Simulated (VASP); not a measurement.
# Si11C12 (a cell with a defect) in VASP: a series of runs, part 4 of 4

VASP 6.6.1. The steps go on from the part before.

### 5 Single point, PBEsol

INCAR reads:

```
SYSTEM = Si11C12
PREC     = Accurate       ! precision mode
ENCUT    = 450            ! plane-wave cutoff, eV
EDIFF    = 1E-5           ! SCF threshold, eV
ISMEAR   = 0              ! smearing method
SIGMA    = 0.03           ! smearing width, eV
LREAL    = Auto         
LASPH    = .True.         ! aspherical terms in the spheres
NELM     = 120            ! most SCF steps
ALGO     = Normal         ! electronic algorithm
ISIF     = 2              ! what is computed and relaxed
LWAVE    = .False.        ! write WAVECAR
LCHARG   = .False.        ! write CHGCAR
GGA      = PS             ! functional
LORBIT   = 11             ! projections on sites
NELECT   = 93.0         
KPAR     = 4
```

KPOINTS reads:

```
regular mesh
0
Gamma
  2 3 3
  0 0 0
```

POSCAR reads:

```
Si11C12
1.0
    0.0000000000      6.5370000000      6.5370000000
    4.3580000000      0.0000000000      4.3580000000
    4.3580000000      4.3580000000      0.0000000000
Si C
11 12
Direct
    0.0000000000      0.0000000000      0.5000000000
    0.0000000000      0.5000000000      0.0000000000
    0.0000000000      0.5000000000      0.5000000000
    0.3333330000      0.0000000000      0.0000000000
    0.3333330000      0.0000000000      0.5000000000
    0.3333330000      0.5000000000      0.0000000000
    0.3333330000      0.5000000000      0.5000000000
    0.6666670000      0.0000000000      0.0000000000
    0.6666670000      0.0000000000      0.5000000000
    0.6666670000      0.5000000000      0.0000000000
    0.6666670000      0.5000000000      0.5000000000
    0.0833333333      0.1250000000      0.1250000000
    0.0833333333      0.1250000000      0.6250000000
    0.0833333333      0.6250000000      0.1250000000
    0.0833333333      0.6250000000      0.6250000000
    0.4166663333      0.1250000000      0.1250000000
    0.4166663333      0.1250000000      0.6250000000
    0.4166663333      0.6250000000      0.1250000000
    0.4166663333      0.6250000000      0.6250000000
    0.7500003333      0.1250000000      0.1250000000
    0.7500003333      0.1250000000      0.6250000000
    0.7500003333      0.6250000000      0.1250000000
    0.7500003333      0.6250000000      0.6250000000
```

Potentials or basis: VASP PAW PBE potentials, release 64 (Si, C).

Started as:

```console
cat potpaw_PBE.64/Si/POTCAR potpaw_PBE.64/C/POTCAR > POTCAR
mpirun -np 4 vasp_std > vasp.out
```

OUTCAR:

```text
SYSTEM = Si11C12
   PREC = Accurate
   ENCUT = 450
   EDIFF = 1E-5
   ISMEAR = 0
   LREAL = Auto
   LASPH = .True.
   NELM = 120
   ISIF = 2
   GGA = PS
   LORBIT = 11
   NELECT = 93.0

 ion  position               nearest neighbor table
   1  0.000  0.000  0.500-  21 1.89  13 1.89  15 1.89  12 1.89   5 3.08   9 3.08   8 3.08  11 3.08
                             4 3.08   7 3.08   3 3.08   2 3.08   3 3.08   2 3.08
   2  0.000  0.500  0.000-  22 1.89  14 1.89  15 1.89  12 1.89   6 3.08  10 3.08   8 3.08  11 3.08
                             7 3.08   4 3.08   3 3.08   3 3.08   1 3.08   1 3.08
   3  0.000  0.500  0.500-  23 1.89  15 1.89  13 1.89  14 1.89   7 3.08  11 3.08  10 3.08   9 3.08
                             6 3.08   5 3.08   2 3.08   1 3.08   1 3.08   2 3.08
[... 756 lines left out ...]
     4.358000000  4.358000000  0.000000000     0.114731528  0.114731528 -0.114731528

 POSITION                                       TOTAL-FORCE (eV/Angst)
 -----------------------------------------------------------------------------------
      2.17900      2.17900      0.00000         0.111915      0.100852     -0.112128
      2.17900      0.00000      2.17900         0.111915     -0.112128      0.100852
      4.35800      2.17900      2.17900        -0.011870     -0.004382     -0.004382
      0.00000      2.17900      2.17900         0.088281     -0.680245     -0.680245
      2.17900      4.35800      2.17900         0.716047     -0.193980     -0.656832
      2.17900      2.17900      4.35800         0.716047     -0.656832     -0.193980
[... 15 lines left out ...]
      3.26850      5.44750      7.62650         0.104431     -0.221192     -0.133481
      5.44750      7.62650      7.62650         0.279782     -0.150225     -0.150225
 -----------------------------------------------------------------------------------
    total drift:                               -0.004517      0.000782      0.000782

  FREE ENERGIE OF THE ION-ELECTRON SYSTEM (eV)
  ---------------------------------------------------
  free  energy   TOTEN  =      -169.3390303922 eV

  energy  without entropy=     -169.3389174726  energy(sigma->0) =     -169.33897393

 total charge

# of ion       s       p       d       tot
------------------------------------------
    1        0.712   0.980   0.000   1.692
    2        0.712   0.980   0.000   1.692
    3        0.711   0.978   0.000   1.690
    4        0.715   0.982   0.000   1.697
    5        0.713   0.982   0.000   1.695
    6        0.713   0.982   0.000   1.695
[... 15 lines left out ...]
   22        0.837   1.709   0.000   2.546
   23        0.837   1.710   0.000   2.547
--------------------------------------------------
tot         18.049  30.560   0.000  48.609
```

It took 50 s on 4 MPI ranks of Intel Xeon 6975P-C (Granite Rapids), shared host; peak memory 0.37 GiB.

Results:

- Free energy: -169.3390 eV
- Largest force: 1.725 eV/Å
- Band gap on the k mesh: none (metal or under the smearing width)
- Valence electrons inside the program's atomic spheres: Si 1.69, 1.70; C 2.40, 2.54, 2.55, 2.41

Forces on the atoms (eV/Å):
```
Si   0.112  0.101 -0.112
Si   0.112 -0.112  0.101
Si  -0.012 -0.004 -0.004
Si   0.088 -0.680 -0.680
Si   0.716 -0.194 -0.657
Si   0.716 -0.657 -0.194
Si   0.134 -0.181 -0.181
Si  -0.065  0.952  0.952
Si  -0.865 -0.037  0.882
Si  -0.865  0.882 -0.037
Si  -0.184  0.147  0.147
C    0.782  0.832  0.832
C   -0.843 -0.864  0.925
C   -0.843  0.925 -0.864
C   -0.031  0.029  0.029
C   -0.351  0.201  0.201
C    0.067  0.036  0.008
C    0.067  0.008  0.036
C   -0.206  0.124  0.124
C    0.983 -1.002 -1.002
C    0.104 -0.133 -0.221
C    0.104 -0.221 -0.133
C    0.280 -0.150 -0.150
```

Caveat: the k mesh is coarse (spacing up to 0.42 Å⁻¹), so the values aren't converged; the cell is charged against a uniform background, so pressure and absolute levels hang on convention; the cutoff is under 1.25 times the usual one of these potentials, so pressure, stress and relaxed cells hold a basis-set (Pulay) error; the PAW data sets were made with another functional, which shifts forces and pressure a little.

### 6 Single point, PBEsol, collinear spin, ferromagnetic start

Changes to INCAR since step 5:

```diff
@@ -9,3 +9,3 @@
 NELM     = 120            ! most SCF steps
-ALGO     = Normal         ! electronic algorithm
+ALGO     = All            ! electronic algorithm
 ISIF     = 2              ! what is computed and relaxed
@@ -13,5 +13,8 @@
 LCHARG   = .False.        ! write CHGCAR
+ISPIN    = 2              ! spin polarisation
+MAGMOM   = 0 0 0 0 0 0 0 0 0 0 0 0.75 0.75 0.75 0 0 0 0 0 0.75 0 0 0 ! initial moments
+LORBIT   = 11             ! projections on sites
 GGA      = PS             ! functional
-LORBIT   = 11             ! projections on sites
 NELECT   = 93.0         
+ISYM     = 0            
 KPAR     = 4
```

KPOINTS is that of step 5.

POSCAR is that of step 5.

Potentials or basis: VASP PAW PBE potentials, release 64 (Si, C).

Started as:

```console
cat potpaw_PBE.64/Si/POTCAR potpaw_PBE.64/C/POTCAR > POTCAR
mpirun -np 4 vasp_std > vasp.out
```

Wall time 2.8 min (4 MPI ranks of Intel Xeon 6975P-C (Granite Rapids), shared host); peak memory 0.76 GiB.

The run converged. Its results:

* Free energy: -169.3530 eV
* Largest force: 1.785 eV/Å
* Band gap on the k mesh: none (metal or under the smearing width)
* Net moment: 1.04 μB per cell
* Site moments: Si -0.00, +0.01, +0.00, -0.01; C +0.04, +0.08, +0.00, +0.03, +0.02, +0.26 μB
* Valence electrons inside the program's atomic spheres: Si 1.69, 1.70; C 2.40, 2.54, 2.55, 2.41

Forces in eV/Å, atoms in the order of the input:
```
Si   0.031  0.020 -0.104
Si   0.031 -0.104  0.020
Si   0.074 -0.004 -0.004
Si   0.189 -0.683 -0.683
Si   0.668 -0.194 -0.628
Si   0.668 -0.628 -0.193
Si   0.142 -0.185 -0.185
Si  -0.039  0.911  0.911
Si  -0.825 -0.027  0.855
Si  -0.825  0.855 -0.027
Si  -0.185  0.145  0.145
C    0.824  0.874  0.874
C   -0.894 -0.809  0.870
C   -0.894  0.870 -0.809
C   -0.028  0.024  0.024
C   -0.279  0.232  0.232
C    0.023  0.062  0.044
C    0.023  0.044  0.062
C   -0.193  0.119  0.119
C    1.030 -1.031 -1.031
C    0.094 -0.129 -0.225
C    0.094 -0.225 -0.129
C    0.270 -0.139 -0.139
```

Levels at points of the mesh, in eV from the Fermi level:
Spin up:
```csv
k point,band 45,band 46,band 47,band 48,band 49,band 50
"(0.00, 0.00, 0.00)",-1.09,-0.21,0.47,0.56,0.68,1.65
"(0.50, 0.00, 0.00)",-1.16,-0.86,0.49,0.50,0.68,0.69
```
Spin down:
| k point | band 43 | band 44 | band 45 | band 46 | band 47 | band 48 | band 49 | band 50 |
| --- | --- | --- | --- | --- | --- | --- | --- | --- |
| (0.00, 0.00, 0.00) | -1.25 | -1.02 | -1.00 | 0.43 | 0.70 | 0.74 | 0.76 | 1.68 |
| (0.50, 0.00, 0.00) | -1.58 | -1.08 | -1.06 | -0.07 | 0.68 | 0.71 | 0.72 | 0.80 |

Caveat: the k mesh is coarse (spacing up to 0.42 Å⁻¹), so the values aren't converged; the cell is charged against a uniform background, so pressure and absolute levels hang on convention; the cutoff is under 1.25 times the usual one of these potentials, so pressure, stress and relaxed cells hold a basis-set (Pulay) error; the PAW data sets were made with another functional, which shifts forces and pressure a little.

### 7 Summary

| level | spin | fixed moment (μB) | cell | k mesh | grid for exact exchange (PRECFOCK) | screening parameter | gap on the mesh (eV) | moment (μB) | largest force (eV/Å) |
| --- | --- | --- | --- | --- | --- | --- | --- | --- | --- |
| HSE06 | collinear, ferromagnetic start | 3 | P1, 10.8 Å³/atom | 2 × 2 × 2 | Fast | 0.2 1/A | - | 3.00 | 0.27 |
| PBEsol | collinear, ferromagnetic start | - | Cm, 10.8 Å³/atom | 2 × 3 × 3 | - | - | none | 1.04 | 1.79 |
| PBEsol | off | - | Cm, 10.8 Å³/atom | 2 × 3 × 3 | - | - | none | - | 1.72 |

Alike in all rows: task single point; potentials or basis VASP PAW PBE potentials, release 64 (Si, C); cutoff (eV) 450; smearing gaussian 0.03 eV; the mesh is coarse, so values aren't converged.

Caveats: all runs use coarse meshes; the cell is charged against a uniform background, so pressure and absolute levels hang on convention; the cutoff is under 1.25 times the usual one of these potentials, so pressure, stress and relaxed cells hold a basis-set (Pulay) error; the PAW data sets were made with another functional, which shifts forces and pressure a little; the total moment is fixed, so each spin has its own Fermi level (some runs).

Total energies depend on the potentials used, so only differences within one code and one set of settings carry meaning.
